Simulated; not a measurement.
# LiMnAs: the cost of one run

Method: DFT PBE, scalar-relativistic, plane waves, PAW.

These runs use a low cutoff (300 eV) and a coarse mesh on purpose, to show what cheap settings give: their numbers aren't properties of the material.

## Step 1: The structure to begin with

Symmetry: P4/nmm, No. 129, tetragonal system. Conventional cell: a = 4.162 Å, b = 4.162 Å, c = 6.109 Å, α = 90.00°, β = 90.00°, γ = 90.00°. Li (site symmetry -4m2) has 4 As at 2.64 Å and 4 Li at 2.94 Å as nearest neighbours. Around Mn (site symmetry -4m2) lie 4 As at 2.53 Å. Around As (site symmetry 4mm) lie 4 Mn at 2.53 Å and 4 Li at 2.64 Å.

Structure file:

```xyz
12
Lattice="4.1615 0.0000 0.0000 0.0000 4.1615 0.0000 0.0000 0.0000 12.2177" Properties=species:S:1:pos:R:3 pbc="T T T"
Li    0.0000    0.0000    3.0544
Li    2.0808    2.0808    3.0544
Mn    0.0000    0.0000    0.0000
Mn    2.0808    2.0808    0.0000
As    0.0000    2.0808    4.6745
As    2.0808    0.0000    1.4343
Li    0.0000    0.0000    9.1632
Li    2.0808    2.0808    9.1632
Mn    0.0000    0.0000    6.1088
Mn    2.0808    2.0808    6.1088
As    0.0000    2.0808   10.7833
As    2.0808    0.0000    7.5431
```

The moments start at Mn 3.93, -3.93 μB.

## Step 2: The electronic structure

input.yaml reads:

```yaml
crystal:
  lattice:
    - [4.1615424538, 0.0, 0.0]
    - [0.0, 4.1615424538, 0.0]
    - [0.0, 0.0, 12.2176529594]
  atoms:
    - { symbol: Li, position: [0.0, 0.0, 0.2500002033] }
    - { symbol: Li, position: [0.5, 0.5, 0.2499997967] }
    - { symbol: Mn, position: [0.0, 0.0, 0.0], spin: 3.93 }
    - { symbol: Mn, position: [0.5, 0.5, 0.0], spin: -3.93 }
    - { symbol: As, position: [0.0, 0.5, 0.3826038222] }
    - { symbol: As, position: [0.5, 0.0, 0.1173961778] }
    - { symbol: Li, position: [0.0, 0.0, 0.7499997967] }
    - { symbol: Li, position: [0.5, 0.5, 0.7500002033] }
    - { symbol: Mn, position: [0.0, 0.0, 0.5], spin: -3.93 }
    - { symbol: Mn, position: [0.5, 0.5, 0.5], spin: 3.93 }
    - { symbol: As, position: [0.0, 0.5, 0.8826038222] }
    - { symbol: As, position: [0.5, 0.0, 0.6173961778] }
basis:
  ecutwfc: 300
  ecutrho_ratio: 4
kpoints:
  mp_grid: { grid: [4, 4, 2] }
  band_path:
    path:
      - [[0.0, 0.0, 0.0], [0.0, 0.5, 0.0], [0.5, 0.5, 0.0], [0.0, 0.0, 0.0], [0.0, 0.0, 1.0], [0.0, 0.5, 1.0], [0.5, 0.5, 1.0], [0.0, 0.0, 1.0]]
      - [[0.0, 0.5, 0.0], [0.0, 0.5, 1.0]]
      - [[0.5, 0.5, 0.0], [0.5, 0.5, 1.0]]
    npoints: 10
hamiltonian:
  xc: pbe
scf:
  occupations: { method: gaussian, width: 0.05 }
  lower_state_search: "off"
  n_extra_bands: 54
output:
  forces: true
  stress: true
  eigenvalues: true
  populations: true
  dos: { projected: true, de: 0.02, nscf_kmesh: { grid: [6, 6, 3] } }
  bader: false
magnetization:
  spin_polarized: true
checkpoint:
  read: start.run
  write: ck
  compress: false
  write_wavefunctions: false
  write_every: 100000
```

start.run is the folder with the converged state of an earlier run on this cell.

The run is started by

```bash
$ dft run input.yaml --threads 1 --pin off --max-ram 2560MiB --backend cpu --events-out ev --progress --plain --runs-dir out
```

Q: Estimate wall time and peak memory on 1 thread of Intel Xeon 6975P-C (Granite Rapids), shared host.

About 75 s, with a peak of 1.5 GiB.
